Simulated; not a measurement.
Input and command of a calculation (plane waves; scalar-relativistic PAW potentials unless the input names others):

```yaml
crystal:
  lattice:
    - [0.0, 3.0802597843, 3.0802597843]
    - [3.0802597843, 0.0, 3.0802597843]
    - [3.0802597843, 3.0802597843, 0.0]
  atoms:
    - { symbol: Li, position: [0.5, 0.5, 0.5] }
    - { symbol: Li, position: [0.75, 0.75, 0.75] }
    - { symbol: Zn, position: [0.0, 0.0, 0.0] }
    - { symbol: Zn, position: [0.25, 0.25, 0.25] }
basis:
  ecutwfc: 500
kpoints:
  mp_grid: { grid: [0, 12, 12] }
hamiltonian:
  xc: r2scan
scf:
  occupations: { method: gaussian, width: 0.1 }
  max_iter: 50
output:
  forces: true
  eigenvalues: true
  stress: true
```

```bash
dft run input.yaml --threads 1 --pin off --max-ram 2560MiB --backend cpu --events-out ev --progress --plain --runs-dir out
```

Task: What will the program do with this input?

Result: The program refuses it, because of a mesh with a zero (kpoints.mp_grid.grid: [12, 12, 12] → [0, 12, 12]). With the sound run's settings it is accepted.

Abridged log:
```
Error: invalid value for `kpoints.mp_grid.grid`: each dimension must be in 1..=255
```